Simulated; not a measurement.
ReSe2:

```xyz
12
Lattice="6.6065 0.0000 0.0000 -3.2505 5.8811 0.0000 -1.7332 -1.2021 6.3880" Properties=species:S:1:pos:R:3 pbc="T T T"
Re   -1.4743    3.4930    3.2304
Re    3.0970    1.1860    3.1576
Re    1.4531    3.4964    3.2342
Re    0.1697    1.1826    3.1537
Se   -3.2875    4.8131    1.8595
Se    4.9103   -0.1341    4.5284
Se   -3.3100    2.8169    4.9698
Se    4.9327    1.8621    1.4181
Se   -0.0416    2.8296    4.9647
Se    1.6643    1.8494    1.4232
Se    0.0158    4.8131    1.8595
Se    1.6070   -0.1341    4.5284
```

```yaml
Program: an electronic-structure code
Task: single point
Functional: PBE
Potentials_or_basis: all-electron LAPW, scalar-relativistic
Cutoff: 378 eV (chosen from the basis error)
Basis_error_allowed: 0.001 eV/atom
k_mesh: 5 × 5 × 4
Occupations: fermi-dirac, width 0.05 eV
Spin: no spin polarisation
```

On this cell: pressure 7.3 GPa; largest force 2.957 eV/Å; band gap on the k mesh 0.72 eV, indirect (least direct gap 0.89 eV).

The same run follows on a disturbed copy (atoms moved at random, drawn with an rms of 0.05 Å):

```
CELL_PARAMETERS angstrom
6.60650 0.00000 0.00000
-3.25054 5.88107 0.00000
-1.73319 -1.20207 6.38798
ATOMIC_POSITIONS crystal
Re 0.24824 0.69287 0.50503
Re 0.75335 0.30344 0.49007
Re 0.69173 0.69096 0.50401
Re 0.30359 0.29688 0.48793
Se 0.02137 0.88677 0.29351
Se 0.99010 0.12521 0.71191
Se 0.01128 0.64007 0.78121
Se 0.98856 0.37301 0.22836
Se 0.51404 0.64491 0.77812
Se 0.47360 0.35822 0.22256
Se 0.50541 0.87565 0.28928
Se 0.48493 0.11496 0.70047
```

Task: What does the disturbed cell give?

Result: The energy moves by +25.9 meV/atom; pressure 8.3 GPa; largest force 3.930 eV/Å; band gap on the k mesh 0.73 eV, indirect (least direct gap 0.86 eV).

Forces in eV/Å, atoms in the order of the input:
```
Re  -1.084 -0.096 -0.042
Re  -0.113  0.824  1.019
Re   1.377  2.131  0.313
Re  -2.714 -0.590  2.220
Se  -0.351 -1.401 -0.122
Se   0.085  0.247 -0.730
Se   0.030  0.310 -1.174
Se   0.255 -1.371 -0.584
Se   0.753 -1.438  2.318
Se   1.105  1.114 -3.602
Se   0.075  1.336 -1.576
Se   0.583 -1.067  1.960
```

Stress tensor (GPa, compression positive):
```
 5.82 -0.70  0.36
-0.70  8.39 -1.83
 0.36 -1.83 10.79
```

Caveats: spin-orbit coupling is left out, which moves the levels of the heavy elements; an odd mesh through Γ misses points on the zone boundary, where band edges often lie; forces of over 1 eV/Å show positions far from the minimum, so gaps and moduli don't describe the material at rest (some runs).

Cost: of two timed runs behind this (PBE single point; inputs of 12 atoms), the shorter took 4.9 min of wall time and the longer 14 min, on 8 threads of Arm Neoverse V2. Launch command: `dft run input.yaml --threads 8 --pin off --max-ram 20480MiB --backend cpu --events-out ev --progress --plain --runs-dir out`. The hosts were shared, so the times are rough. The program was a development build.
